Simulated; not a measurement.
**YbSb2 (Cmcm): equation of state**

The task here is to estimate one member of a computed series from the others.

Computed with an electronic-structure code (DFT PBE+U (U_eff = 6 eV on Yb 4f), scalar-relativistic, plane waves, PAW, unless a step's input says otherwise).

## The system as given

Symmetry: Cmcm, No. 63, orthorhombic system. The conventional cell has a = 4.623 Å, b = 16.886 Å, c = 4.323 Å, α = 90.00°, β = 90.00°, γ = 90.00°. Yb (site symmetry m2m) has 10 Sb at 3.24 to 3.63 Å as nearest neighbours. Sb (site symmetry m2m) is surrounded by 2 Sb at 3.00 Å and 4 Yb at 3.24 Å. Around Sb (site symmetry m2m) lie 4 Sb at 3.17 Å and 4 Yb at 3.32 to 3.35 Å.

Structure file:

```cif
data_structure
_symmetry_space_group_name_H-M 'P 1'
_symmetry_Int_Tables_number 1
_cell_length_a 8.7536
_cell_length_b 8.7536
_cell_length_c 4.3226
_cell_angle_alpha 90.000
_cell_angle_beta 90.000
_cell_angle_gamma 149.376
_cell_volume 168.72
loop_
_atom_site_label
_atom_site_type_symbol
_atom_site_fract_x
_atom_site_fract_y
_atom_site_fract_z
_atom_site_occupancy
Yb1 Yb 0.89621 0.10379 0.75000 1
Yb2 Yb 0.10379 0.89621 0.25000 1
Sb1 Sb 0.56178 0.43822 0.75000 1
Sb2 Sb 0.43822 0.56178 0.25000 1
Sb3 Sb 0.25510 0.74490 0.75000 1
Sb4 Sb 0.74490 0.25510 0.25000 1
```

An earlier run at PBE+U (U_eff = 6 eV on Yb 4f) left this cell at 28.121 Å³/atom and 0.01 GPa (10×10×10 mesh).

Volume factors to run: 0.980, 1.020, 0.960, 1.040.

The first run:

Input file input.yaml:

```yaml
crystal:
  lattice:
    - [2.2961123328, -8.3861441189, 0.0]
    - [2.2961123328, 8.3861441189, 0.0]
    - [0.0, 0.0, 4.2935615317]
  atoms:
    - { symbol: Yb, position: [0.8962131476, 0.1037868524, 0.75], spin: 0.05 }
    - { symbol: Yb, position: [0.1037868524, 0.8962131476, 0.25], spin: 0.05 }
    - { symbol: Sb, position: [0.5617821597, 0.4382178403, 0.75] }
    - { symbol: Sb, position: [0.4382178403, 0.5617821597, 0.25] }
    - { symbol: Sb, position: [0.2550986969, 0.7449013031, 0.75] }
    - { symbol: Sb, position: [0.7449013031, 0.2550986969, 0.25] }
basis:
  ecutwfc: 420
  ecutrho_ratio: 4
kpoints:
  mp_grid: { grid: [10, 10, 10] }
hamiltonian:
  xc: pbe
  hubbard:
    sites:
      - { species: Yb, l: f, u_eff: 6.0, starting_ns: start.occupation_matrices }
    ns_hold: { iters: 6 }
scf:
  occupations: { method: gaussian, width: 0.05 }
  lower_state_search: "off"
output:
  forces: true
  stress: true
  eigenvalues: true
  populations: true
magnetization:
  spin_polarized: true
relax:
  f_tol: 0.01
  max_steps: 40
  cell: { stress_tol: 0.1, fix: [volume] }
```

The open shells start from the occupation matrices of the run at the neighbouring geometry (file start.occupation_matrices).

Started as:

```
$ dft run input.yaml --threads 8 --pin off --max-ram 22528MiB --backend cpu --events-out ev --progress --plain --runs-dir out
```

Steps of the session up to this table: Volume × 0.980; At 1.020 of the relaxed volume; Scaling the volume by 0.960; Volume × 1.040.

One table of the session follows, with a row left open; its other results are not shown here.

It belongs to the step «The fit». 

| volume (Å³/atom) | energy (meV/atom) | pressure (GPa) |
| --- | --- | --- |
| 26.996 | 6.28 | 1.84 |
| 27.558 | ? | ? |
| 28.121 | 0.00 | 0.01 |
| 28.683 | 1.37 | -0.77 |
| 29.246 | 5.29 | -1.45 |

**Question.** Estimate the row for volume (Å³/atom) = 27.558.

Worked estimate for «energy (meV/atom)». A straight line through the neighbours (26.996, 6.28) and (28.121, 0.00) gives 6.28 + (0.00 − 6.28) × (27.558 − 26.996) / (28.121 − 26.996) = 3.14; a parabola fitted to 3 rows on both sides gives 1.64.

The run gave: energy (meV/atom): 1.52; pressure (GPa): 0.87. In «energy (meV/atom)» the line misses by +1.62 and the parabola by +0.12.

To keep in mind: Warnings in the runs' records: seeded moment not kept, filled band counts differ across k points, stability check not made.

Timing: 5 of the runs behind this (inputs of 6 atoms) took 2.3 to 3.1 min of wall time each (median 3 min), on 8 threads of Arm Neoverse V2. The hosts were shared with other jobs. The program was a development build.
